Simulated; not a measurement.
The system is VCl2O.

```xyz
4
Lattice="-1.7589 1.8211 6.5445 1.7589 -1.8211 6.5445 1.7589 1.8211 -6.5445" Properties=species:S:1:pos:R:3 pbc="T T T"
V     0.0000    1.8211    0.0000
Cl    0.0000    0.0000    4.8799
Cl    0.0000    0.0000    8.2092
O     0.0000    0.0000    0.0000
```

The cell comes from a database or a generator and needn't be the stable form of this composition.

```yaml
Program: an electronic-structure code
Task: single point
Functional: PBE
Potentials_or_basis: built-in PAW
Cutoff: "420 eV (not typed: the program's choice for these potentials)"
k_mesh: 10 × 10 × 10
Occupations: fermi-dirac, width 0.05 eV
Spin: collinear spin, ferromagnetic start
Starting_moments: "[2.0, 0.0, 0.0, 0.0] μB"
```

On this cell: pressure -2.1 GPa; largest force 0.230 eV/Å; net moment 1.00 μB per cell; site moments V +0.80; Cl -0.01; O -0.10 μB; band gap on the k mesh none (metal or under the smearing width).

The same run follows on a disturbed copy (atoms moved at random, drawn with an rms of 0.05 Å):

```
V Cl O
1.0
    -1.75894    1.82108    6.54455
     1.75894   -1.82108    6.54455
     1.75894    1.82108   -6.54455
V Cl O
1 2 1
Cartesian
  -0.0231 1.8189 0.0209
  -0.0501 0.0139 4.9017
  0.0290 0.0137 8.1660
  0.0037 0.0445 -0.0180
```

Question: What does the disturbed cell give?

Answer: The energy (extrapolated to zero smearing) moves by +0.9 meV/atom; pressure -0.8 GPa; largest force 0.788 eV/Å; net moment 1.00 μB per cell; site moments V +0.77; Cl -0.01; O -0.10 μB; band gap on the k mesh none (metal or under the smearing width).

Forces on the atoms (eV/Å):
```
V    0.113 -0.573 -0.529
Cl   0.221  0.148  0.090
Cl  -0.243  0.146  0.261
O   -0.091  0.279  0.177
```

Stress tensor (GPa, compression positive):
```
-0.09  0.03 -1.42
 0.03 -3.13 -0.04
-1.42 -0.04  0.71
```

Caveats: semilocal functionals often make such compounds metallic where correlation or magnetic order opens a gap, which also shifts bond lengths.

Of two timed runs behind this (PBE single point; inputs of 4 atoms), the shorter needed 7.7 s of wall time and the longer 49 s, on 2 threads of AMD EPYC 9B45 (Zen 5). Launch command: `dft run input.yaml --threads 2 --pin off --max-ram 5120MiB --backend cpu --events-out ev --progress --plain --runs-dir out`. The hosts were shared, so the times are rough. The program was a development build.
